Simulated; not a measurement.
## HPbBrO: what a change does to the field gradients

Base: an entry of the Crystallography Open Database (COD), its atoms then relaxed with PBE in this cell.

```
CELL_PARAMETERS angstrom
7.39050 0.00000 0.00000
0.00000 4.08800 0.00000
0.00000 0.00000 10.02090
ATOMIC_POSITIONS crystal
H 0.29401 0.25000 0.38448
H 0.20599 0.75000 0.88448
H 0.79401 0.25000 0.11552
H 0.70599 0.75000 0.61552
Pb 0.19730 0.25000 0.08611
Pb 0.30270 0.75000 0.58611
Pb 0.69730 0.25000 0.41389
Pb 0.80270 0.75000 0.91389
Br 0.05411 0.75000 0.32117
Br 0.44589 0.25000 0.82117
Br 0.55411 0.75000 0.17883
Br 0.94589 0.25000 0.67883
O 0.37626 0.25000 0.46059
O 0.12374 0.75000 0.96059
O 0.87626 0.25000 0.03941
O 0.62374 0.75000 0.53941
```

Sites (sets of like atoms) are named by element and the number of their first atom in this list.

Level of theory: DFT, PBE, plane waves and PAW (field gradients read without the response of the frozen cores, which leaves them typically 4 to 6 % off), scalar-relativistic, 420 eV cutoff, Γ-centred 3×5×2 k-points, Fermi–Dirac smearing 0.02 eV.

(1) Variant: atom 1 (H) moved by 0.05 Å along (0.018, 0.009, -0.046) Å. What happens to the gradients (10²¹ V/m²)?

Results:

(1) 

```tsv
site	atoms	V_zz base	η base	V_zz variant	η variant
H1	1	4.14	0.01	3.46	0.01
H2	2, 3, 4	4.14	0.01	4.14	0.01
Pb5	5	11.79	0.70	11.75	0.71
Pb6	6	11.79	0.70	11.73	0.73
Pb7	7	11.79	0.70	12.17	0.77
Pb8	8	11.79	0.70	11.79	0.69
Br9	9	3.89	0.42	3.90	0.42
Br10	10	3.89	0.42	3.93	0.40
Br11	11	3.89	0.42	3.83	0.43
Br12	12	3.89	0.42	3.87	0.42
O13	13	10.34	0.05	10.82	0.05
O14	14	10.34	0.05	10.33	0.05
O15	15, 16	10.34	0.05	10.34	0.05
```

The largest change of V_zz is on H1, from 4.14 to 3.46. In per cent, |V_zz| changes by -16 to 0 on H, 0 to +3 on Pb, -2 to +1 on Br, 0 to +5 on O (all sites that start above 0.5). The number of symmetry-distinct sites goes from 4 to 16.

Spin–orbit coupling is left out, which by the program's warning shifts gradients at and beside heavy atoms such as Pb by some per cent, and by up to a factor of two.
For the variant: The atoms aren't relaxed after the move (largest force 1.1 eV/Å).

Time and hardware: of two timed runs behind this (inputs of 16 atoms), the shorter needed 97 s of wall time and the longer 2.5 min, on one thread of AMD EPYC (Zen 3). Launch command: `dft run input.yaml --threads 1 --pin off --max-ram 3072MiB --backend cpu --events-out ev --progress --plain --runs-dir out`. The hosts were shared, and the program was a development build.
